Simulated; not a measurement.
Straining TiPd

Level of theory: DFT PBEsol, scalar-relativistic, plane waves, PAW. Run with 420 eV cutoff, 16×16×12 k-mesh, Gaussian smearing of 0.10 eV, no spin polarisation.

Starting point, cell and atoms relaxed:

```yaml
crystal:
  lattice:
    - [2.79240, 0.00000, 0.00000]
    - [0.00000, 2.79240, 0.00000]
    - [0.00000, 0.00000, 3.83369]
  atoms:
    - { symbol: Ti, position: [0.00000, 0.00000, 0.00000] }
    - { symbol: Pd, position: [0.50000, 0.50000, 0.50000] }
```

Deformation: c alone is stretched, the rest of the cell is held and the atoms relax, all within the symmetry that the strain leaves. Energies are extrapolated to zero smearing.

```csv
strain (%),ΔE (meV/atom),a (Å),b (Å),c (Å)
-6.0,51.6,2.792,2.792,3.604
-4.0,22.1,2.792,2.792,3.680
-2.0,5.3,2.792,2.792,3.757
+0.0,0.0,2.792,2.792,3.834
+2.0,5.0,2.792,2.792,3.910
+4.0,18.9,2.792,2.792,3.987
+6.0,41.2,2.792,2.792,4.064
```

(1) What stiffness (1/V) d²E/dε² at zero strain does a cubic fit over all points give?

## Answers

(1) A cubic fit gives (1/V) d²E/dε² = 276 GPa at zero strain (the elastic constant along c at held a and b).

Timing: 7 of the runs behind this (PBEsol single point; inputs of 2 atoms) took 6 to 7.8 s of wall time each (median 6.1 s), on one thread (processor not recorded). The program was a development build.
